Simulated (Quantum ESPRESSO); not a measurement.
Runs of Quantum ESPRESSO 7.5 on NiPt. The structure is tetragonal, space group P4/mmm (No. 123). Conventional cell: a = 2.710 Å, b = 2.710 Å, c = 3.578 Å, α = 90.00°, β = 90.00°, γ = 90.00°. Around Pt (site symmetry 4/mmm) lie 8 Ni at 2.62 Å and 4 Pt at 2.71 Å. Around Ni (site symmetry 4/mmm) lie 8 Pt at 2.62 Å and 4 Ni at 2.71 Å. The cell comes from a database or a generator and needn't be the stable form of this composition.

| level | ASE optimiser | dispersion computed by | rVV10 parameter b | gap on the mesh (eV) | pressure (GPa) | moment (μB) | relaxed volume (Å³/atom) |
| --- | --- | --- | --- | --- | --- | --- | --- |
| PBEsol+D3 | FIRE | - | - | none | 0.1 | 1.01 | 12.60 |
| PBEsol+D4 | LBFGS | dftd4 4.3.1 through ASE | - | none | 0.0 | 1.03 | 12.63 |
| PBEsol | FIRE | - | - | none | -0.1 | (a) | 12.83 |
| PBEsol+D3(BJ) | LBFGS | - | - | none | -0.1 | 1.02 | (c) |
| PBEsol+rVV10 | FIRE | - | 6.3 | none | 0.2 | 1.03 | (b) |

Alike in all rows: task relaxation of cell and atoms; potentials or basis GBRV 1.5 PBEsol; spin collinear, ferromagnetic start; cell relaxed; k mesh 7 × 7 × 6; cutoff (eV) 612; smearing fermi-dirac 0.05 eV.

Estimate the missing entries.

(a) 1.05; (b) 12.51; (c) 12.58.

Caveats: pairwise dispersion overbinds metals, which lowers pressure and volume (some runs); rVV10's parameter b was fitted to another functional (some runs).

A k mesh can miss the band edges, and the runs leave out spin-orbit coupling on Pt.

A gap of «none» marks a metal or a gap under the smearing width.

Timing: 5 timed runs behind this (inputs of 2 atoms) needed 3.2 to 12 min of wall time each (median 10 min), on 2 MPI ranks of Arm Neoverse V2. For example: PBEsol+D3(BJ) cell relaxation, 3.2 min; PBEsol+D4 cell relaxation, 3.2 min; PBEsol+D3 cell relaxation, 10 min; PBEsol cell relaxation, 12 min. Each time covers all that its run computed. The hosts were shared with other jobs, which can slow a run.
